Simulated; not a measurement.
**Pressure coefficients of CdTe**

```cif
data_structure
_symmetry_space_group_name_H-M 'P6_3mc'
_symmetry_Int_Tables_number 186
_cell_length_a 4.6333
_cell_length_b 4.6333
_cell_length_c 7.6024
_cell_angle_alpha 90.000
_cell_angle_beta 90.000
_cell_angle_gamma 120.000
_cell_volume 141.34
loop_
_atom_site_label
_atom_site_type_symbol
_atom_site_symmetry_multiplicity
_atom_site_Wyckoff_symbol
_atom_site_fract_x
_atom_site_fract_y
_atom_site_fract_z
_atom_site_occupancy
Cd1 Cd 2 b 0.33333 0.66667 0.00036 1
Te1 Te 2 b 0.33333 0.66667 0.37464 1
```

The runs use the primitive cell with vectors (4.633, 0.000, 0.000), (-2.317, 4.013, 0.000), (0.000, 0.000, 7.602) Å, to which the k mesh refers.

The structure is hexagonal, space group P6_3mc (No. 186). The conventional cell has a = 4.633 Å, b = 4.633 Å, c = 7.602 Å, α = 90.00°, β = 90.00°, γ = 120.00°. Around Cd (site symmetry 3m) lie 4 Te at 2.84 to 2.85 Å. Te (site symmetry 3m) is surrounded by 4 Cd at 2.84 to 2.85 Å.

The cell is the one relaxed in the Materials Project (mp-12779), not relaxed further here; entries there can be hypothetical.

Spin–orbit coupling is left out, though it moves levels of the heavy atoms by tenths of an eV or more.

Level of theory: DFT, PBEsol, all-electron LAPW, scalar-relativistic.

Sampling and basis: a Γ-centred 8×8×4 k mesh, Fermi–Dirac smearing of 0.01 eV, basis error target 0.5 meV/atom, no spin polarisation.

The cell is scaled evenly with fractional coordinates held. Semilocal gaps are too small, but their slopes carry over better.

```json
{"V/V(cell)": "0.9900", "P (GPa)": "-0.90", "gap on the k mesh (eV)": "0.617"}
{"V/V(cell)": "1.0000", "P (GPa)": "-1.26", "gap on the k mesh (eV)": "0.587"}
{"V/V(cell)": "1.0200", "P (GPa)": "-1.92", "gap on the k mesh (eV)": "0.528"}
{"V/V(cell)": "1.0600", "P (GPa)": "-3.02", "gap on the k mesh (eV)": "0.417"}
```

(1) From the rows at 0.9900 and 1.0200, what is the bulk modulus at the cell's volume?

(2) What are the gap's volume deformation potential and pressure coefficient?

(3) Predict the row at V/V(cell) = 0.9600. How far is a linear estimate of P off?

Results:

(1) B = −ΔP/Δln V = −[(-1.92) − (-0.90)]/0.02985 = 34.2 GPa. This is the modulus at -1.26 GPa, not at zero pressure.

(2) dEg/dln V = (0.528 − 0.617)/0.02985 = -2.98 eV, and dEg/dP = −(dEg/dln V)/B = 87 meV/GPa: pressure widens the gap.

(3) P = 0.32 GPa, gap 0.710 eV. The linear estimate P(cell) − B ln(V/V(cell)) = 0.14 GPa misses by 0.18 GPa, since the modulus grows under compression.

Timing: 5 timed runs behind this (inputs of 4 atoms) took 33 s to 4.2 min of wall time each (median 34 s), on one thread of AMD EPYC 9R45 (Zen 5) or Arm Neoverse V2. Launch command: `dft run input.yaml --threads 1 --pin off --max-ram 6144MiB --backend cpu --events-out ev --progress --plain --runs-dir out`. The hosts were shared, so the times are rough. The program was a development build.
